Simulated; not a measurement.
## Energy ranking of MgB2 structures

These are results of an electronic-structure code, DFT PBE, scalar-relativistic, plane waves, PAW, not measurements. Settings: cutoff 420 eV, Γ-centred meshes spaced at most about 0.3 Å⁻¹, and about 0.25 Å⁻¹ or finer for metals (2π included), Gaussian smearing. No spin polarisation.

The zero of energy is the elements' standard structures at the same level; no fitted shifts are applied.

These are static total energies at zero pressure. Larger cells and other orderings weren't all tried, so the list isn't exhaustive. For metals, differences of a few meV/atom aren't resolved.

Invented guesses and database cells were relaxed alike, and ends that match in structure were merged. ΔE counts from the first row. Coordination counts B atoms around Mg (those within 1.25 times the shortest such distance or 1.15 times the sum of covalent radii; a plus sign parts nearer from farther groups). The ends were matched against large subsets of the Crystallography Open Database and the Materials Project, so a missing match doesn't prove that a structure is unreported.

```csv
#,reached from,type and space group,atoms,Å³/atom,coordination,ΔE (meV/atom),gap on mesh (eV),in databases
1,a cell as deposited in COD,"AlB2, P6/mmm (No. 191)",3,9.6,Mg 12,0,0.00,COD
2,cadmium chloride type (R-3m),R-3m (No. 166),3,11.1,Mg 2+6,427,0.00,no match
3,random cell with space group P-4m2,P-4m2 (No. 115),6,12.9,Mg 4,435,0.00,no match
4,MgCu2 type (Fd-3m),"cubic Laves (C15), Fd-3m (No. 227)",6,8.9,Mg 12,891,0.00,no match
5,"tetragonal zirconia type (P4_2/nmc), changed on relaxing",I4/mmm (No. 139),3,10.6,Mg 8,1005,0.00,no match
6,Dy2Tl type (P6_3/mmc),"Ni2In, P6_3/mmc (No. 194)",6,10.4,Mg 5+6,1538,0.00,no match
7,fluorite type (Fm-3m),"fluorite, Fm-3m (No. 225)",3,12.4,Mg 8,1796,0.00,no match
```

The lowest: Space group P6/mmm (No. 191), hexagonal, a = 3.075 Å, c = 3.524 Å. Mg has 12 B at 2.50 Å; around B lie 3 B at 1.78 Å and 6 Mg at 2.50 Å. Its energy over the elements is −0.13 eV/atom. It is a structure that the Crystallography Open Database (COD) lists.

```
Mg B
1.0
     3.07525    0.00000    0.00000
    -1.53763    2.66325    0.00000
     0.00000    0.00000    3.52416
Mg B
1 2
Cartesian
  0.0000 0.0000 0.0000
  1.5376 0.8877 1.7621
  0.0000 1.7755 1.7621
```

The second: Space group R-3m (No. 166), trigonal, a = 3.047 Å, c = 12.452 Å. Around Mg lie 2 B at 2.22 Å and 6 B at 2.61 Å; B has 3 B at 1.78 Å and 1 Mg at 2.22 Å. Counting B atoms around Mg, the first has Mg 12 and the second has Mg 2+6. The first and the second both hold B–B nets. Cells relaxed within their symmetry can be saddle points. Some candidate types were left out of the draw beforehand, so a known form may be missing.
